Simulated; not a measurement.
# Structures of TiPd$_{3}$: which is lowest?

Plane-wave DFT with scalar-relativistic PAW potentials, cutoff 420 eV, Γ-centred meshes chosen by cell and gap, Gaussian smearing with energies taken to zero width. Every cell was relaxed (cell and atoms) in a run of its own, within the symmetry of its start. Functional: PBE.

Relaxed structures (starts from databases or built by putting these elements on another compound's sites):
A. P6_3/mmc, 8 atoms in the computed cell, a = 5.567 Å, c = 4.510 Å; sites (symmetry × multiplicity) Ti -6m2 × 2, Pd mm2 × 6; start: built
B. P6_3/mmc, 8 atoms in the computed cell, a = 4.335 Å, c = 7.992 Å; sites (symmetry × multiplicity) Ti -6m2 × 2, Pd -6m2 × 2 + 3m. × 4; start: built
C. Pm-3m, 4 atoms in the computed cell, a = 3.925 Å; sites (symmetry × multiplicity) Ti m-3m × 1, Pd 4/mm.m × 3; start: database
D. Fm-3m, 4 atoms in the computed cell, a = 6.274 Å; sites (symmetry × multiplicity) Ti m-3m × 4, Pd -43m × 8 + m-3m × 4; start: built

Question: Rank them by energy. Could pressure change the order?

Answer:
| structure | group | E − E(lowest) (meV/atom) | V (Å³/atom) | gap on mesh (eV) |
| --- | --- | --- | --- | --- |
| C | Pm-3m | 0.0 | 15.11 | 0.00 |
| A | P6_3/mmc | 6.5 | 15.13 | 0.00 |
| D | Fm-3m | 175 | 15.44 | 0.00 |
| B | P6_3/mmc | 218 | 16.26 | 0.00 |

C is lowest, 7 meV/atom under A. The two lowest differ in volume by under 3 %, too little for a first-order estimate of what pressure does to that pair (other pairs aren't weighed here); with rigid cells even 3 % in favour of the higher one would need about 2 GPa. Other structures may lie lower than all of these, and vibrations aren't counted.

Time and hardware: 4 timed runs behind this (PBE cell relaxation; inputs of 4 to 8 atoms) needed 16 s to 3.5 min of wall time each, on one thread of Arm Neoverse V1 or Intel Xeon 6975P-C (Granite Rapids). Launch command: `dft run input.yaml --threads 1 --pin off --max-ram 2560MiB --backend cpu --events-out ev --progress --plain --runs-dir out`. The hosts were shared with other jobs. The program was a development build.
